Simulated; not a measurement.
**Li₂O: a vibration from a frozen displacement**

Level of theory: DFT PBE, scalar-relativistic, plane waves, PAW. Settings: plane waves to 420 eV, k-mesh 8×8×8 (Γ-centred), Gaussian smearing 0.05 eV. No spin polarisation. Energies are free energies at this smearing, counted from the undisturbed cell; pressure is positive in compression.

Zero of the scan (relaxed at this level):

```
Li O
1.0
     0.00000    2.31285    2.31285
     2.31285    0.00000    2.31285
     2.31285    2.31285    0.00000
Li O
2 1
Cartesian
  1.1564 1.1564 1.1564
  3.4693 3.4693 3.4693
  0.0000 0.0000 0.0000
```

Every Li atom is moved by x along the Cartesian unit vector (1.000, 0.000, 0.000); the cell and all other atoms stay fixed. The cell's volume is 24.74 Å³; the moved atoms weigh 13.880 u together and the others 15.999 u. Some rows repeat others by symmetry and weren't run.

| x (Å) | ΔE (meV/cell) | total force on the moved atoms along the move (eV/Å) | pressure (GPa) |
| --- | --- | --- | --- |
| -0.2000 | 96.66 | 0.9574 | 2.0063 |
| -0.1750 | 74.16 | 0.8416 | 1.5459 |
| -0.1500 | 54.59 | 0.7242 | 1.1445 |
| -0.1250 | 37.97 | 0.6054 | 0.8031 |
| -0.1000 | 24.33 | 0.4856 | 0.5227 |
| -0.0750 | 13.70 | 0.3648 | 0.3039 |
| -0.0500 | 6.09 | 0.2436 | 0.1472 |
| -0.0250 | 1.52 | 0.1218 | 0.0531 |
| 0.0000 | 0.00 | 0.0000 | 0.0217 |
| 0.0250 | 1.52 | -0.1218 | 0.0531 |
| 0.0500 | 6.09 | -0.2436 | 0.1472 |
| 0.0750 | 13.70 | -0.3648 | 0.3039 |
| 0.1000 | 24.33 | -0.4856 | 0.5227 |
| 0.1250 | 37.97 | -0.6054 | 0.8031 |
| 0.1500 | 54.59 | -0.7242 | 1.1445 |
| 0.1750 | 74.16 | -0.8416 | 1.5459 |
| 0.2000 | 96.66 | -0.9574 | 2.0063 |

**Question.** What frequency belongs to this motion?

**Answer.** The force constant is k = −dF/dx = 4.872 eV/Å², from the parabola through x = -0.0250, 0 and 0.0250. In every cell the moved atoms swing against the rest, so the mass is μ = m₁m₂/(m₁ + m₂) = 7.432 u, and ν̃ = 521.5 cm⁻¹ × √(|k|/μ) = 422 cm⁻¹. To first order in x, and within 1 %, the force on every atom lies along the move and, within each of the two groups, in proportion to the atom's mass, so this is itself a mode at the zone centre of this cell, taken without macroscopic field (the transverse frequency in a polar insulator).

**Question.** How far does the harmonic law reach?

**Answer.** At x = -0.200 Å, kx²/2 = 97.44 meV against the computed 96.66 meV (-0.8 %): the well is still close to harmonic there.

**Question.** The pressure changes with x². What does that say about the frequency under compression?

**Answer.** With E = k(V)x²/2, k ∝ V^(−2γ) and x scaling with the cell as V^(1/3), P − P0 = −∂E/∂V = (2γ − 2/3) ΔE/V. At x = 0.0500 Å, V(P − P0) = 24.74 × 0.12556 / 160.2 eV = 19.39 meV and ΔE = 6.09 meV, so γ = 1/3 + V(P − P0)/(2ΔE) = 1.92. This is the Grüneisen parameter of the motion under uniform scaling of the cell: shrinking the cell evenly by 1 % in volume raises the frequency by about 1.92 %.

Time and hardware: 9 of the runs behind this (PBE single point; inputs of 3 atoms) took 0.76 to 2.1 s of wall time each (median 1.7 s), on one thread (processor not recorded). The program was a development build.
